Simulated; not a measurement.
Runs of the program on BeNi. Symmetry: Pm-3m, No. 221, cubic system. The conventional cell has a = 2.587 Å, b = 2.587 Å, c = 2.587 Å, α = 90.00°, β = 90.00°, γ = 90.00°. Ni (site symmetry m-3m) is surrounded by 8 Be at 2.24 Å. Around Be (site symmetry m-3m) lie 8 Ni at 2.24 Å. The cell comes from a database or a generator and needn't be the stable form of this composition.

```tsv
task	level	cell	k mesh	cutoff (eV)	basis error allowed	pressure (GPa)	moment (μB)	relaxed volume (Å³/atom)
relaxation of cell and atoms	BLYP	relaxed	7 × 7 × 7	-	0.001 eV/atom	0.0	0.00	(b)
single point	PBEsol	as given	10 × 10 × 10	283	0.001 eV/atom	-0.7	0.00	-
band structure	LDA	as given	10 × 10 × 10	284	0.001 eV/atom	(a)	0.00	-
relaxation of cell and atoms	LDA	relaxed	7 × 7 × 7	-	0.001 eV/atom	0.0	0.00	8.34
relaxation of cell and atoms	PBEsol	relaxed	7 × 7 × 7	-	0.001 eV/atom	0.0	0.00	8.62
```

Alike in all rows: potentials or basis all-electron LAPW, scalar-relativistic; spin collinear, ferromagnetic start; smearing fermi-dirac 0.05 eV.

Problem. Fill in the values left out.

Solution. (a) -7.4; (b) 9.17.

Caveats: the k mesh is thin for a metal, which can move the energy by tens of meV per atom (some runs).

Not every run made on this cell is shown here.

Wall time of the runs with 2 atoms in the input: PBEsol single point, 10 s; LDA band structure, 11 s; PBEsol cell relaxation, 11 s; LDA cell relaxation, 12 s; BLYP cell relaxation, 15 s. They ran on 2 threads of various AMD EPYC and Arm Neoverse processors. The times give a sense of scale, and aren't a controlled comparison. The hosts were shared with other jobs. The program was a development build.
